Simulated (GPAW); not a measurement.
The system is KBr.

```
CELL_PARAMETERS angstrom
4.04350 0.00000 0.00000
0.00000 4.04350 0.00000
0.00000 0.00000 4.04350
ATOMIC_POSITIONS crystal
Br 0.50000 0.50000 0.50000
K 0.00000 0.00000 0.00000
```

Measurements of this composition are mostly on another form, of space group No. 225.

| Quantity | Value |
| --- | --- |
| Program | GPAW 26.7.0 |
| Task | relaxation of cell and atoms |
| Functional | PBE |
| Dispersion | D3M(BJ) |
| Potentials or basis | PAW data sets generated in the run's folder for this functional |
| Cutoff | 600 eV |
| Basis | pw |
| k mesh | 6 × 6 × 6 |
| Occupations | fermi-dirac, width 0.05 eV |
| Spin | collinear spin, ferromagnetic start |
| Starting moments | [0.5, 0.0] μB |

At the start: pressure -5.1 GPa; volume 33.06 Å³/atom.

Problem. How do energy, volume and symmetry change on relaxing?

Solution. Over 5 steps the energy falls by 179.9 meV/atom and the volume is 24.66 Å³/atom (-25.4 %); space group Pm-3m (No. 221, to 0.05 Å); moment 0.00 μB per cell.

The path:
| step | energy change (eV) | largest force (eV/Å) | pressure (GPa) | volume (Å³) |
| --- | --- | --- | --- | --- |
| 1 | 0.0000 | 0.0000 | -5.08 | 66.11 |
| 2 | -0.0459 | 0.0000 | -4.97 | 64.64 |
| 3 | -0.3548 | 0.0000 | 1.14 | 47.89 |
| 4 | -0.3587 | 0.0000 | -0.52 | 50.03 |
| 5 | -0.3598 | 0.0000 | -0.02 | 49.33 |

Final structure:
```
CELL_PARAMETERS angstrom
3.66748 0.00000 0.00000
0.00000 3.66748 0.00000
0.00000 0.00000 3.66748
ATOMIC_POSITIONS crystal
Br 0.50000 0.50000 0.50000
K 0.00000 0.00000 0.00000
```

Caveat: each step starts from the last one's moments, so a moment once lost doesn't come back; the real-space grid changes only in steps as the cell moves; the volume moved by over 15 % at a fixed basis, so the end points are rough.

The GPAW run behind this (2 atoms in its input) needed 83 s of wall time on one thread of Arm Neoverse V2. The host was shared, so the time is rough.
